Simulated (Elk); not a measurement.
Deep levels in SmO

```
Sm O
1.0
     0.00000    2.51600    2.51600
     2.51600    0.00000    2.51600
     2.51600    2.51600    0.00000
Sm O
1 1
Direct
  0.00000 0.00000 0.00000
  0.50000 0.50000 0.50000
```

Atoms are numbered in the order listed.

The conventional cell has a = 5.032 Å, b = 5.032 Å, c = 5.032 Å, α = 90.00°, β = 90.00°, γ = 90.00°. Around Sm (atom 1) lie 6 O at 2.52 Å. O (atom 2) is surrounded by 6 Sm at 2.52 Å.

The geometry is COD entry 4124663, unchecked; take it as a test cell. It differs from other determinations.

Where the f shell is localised, expect the real compound to differ from this run without U.

Runs of this kind can end on a higher state of the open shell or of the magnetic order, so this needn't be the ground state of the method.

These are results of DFT, PBE, all-electron APW+lo, Dirac cores, scalar-relativistic bands (Elk 11.2.3 with local patches), not measurements.

Numerical set-up: a Γ-centred 10×10×10 k mesh, Fermi–Dirac smearing of 0.0544 eV, R·Kmax = 8 on the mean sphere radius, lmax = 10, spin-polarised from start moments Sm1 up, ending with a cell moment of 5.93 μB; no run of a second program bears this one out, and levels, gaps and moments can depend on Elk's basis and start.

Levels are Kohn–Sham eigenvalues in eV below the Fermi level. Cores are solved by the Dirac equation on point nuclei, without Breit or QED terms; the bands are scalar-relativistic. These are initial-state values: measured binding energies are usually larger (except deep s levels of the heaviest atoms), while splittings and shifts carry over better.

Sm1 (sphere radius 2.66 bohr, 59.94 e inside): 1s 46630.4, 2s 7613.1, 2p1/2 7215.4, 2p3/2 6612.5, 3s 1665.39, 3p1/2 1494.37, 3p3/2 1372.30, 3d3/2 1075.94, 3d5/2 1049.44, 4s 327.97, 4p1/2 262.39, 4p3/2 235.55, 4d3/2 127.67, 4d5/2 122.87
O2 (sphere radius 1.71 bohr, 7.43 e inside): 1s 507.01

(1) What are the spin–orbit splittings of the core shells of Sm1?

Answers

(1) 2p 602.9 eV, 3p 122.1 eV, 3d 26.5 eV, 4p 26.8 eV, 4d 4.8 eV.

Timing: the Elk run behind this (2 atoms in its input) took 2.4 min (wall time) on one thread (processor not recorded).
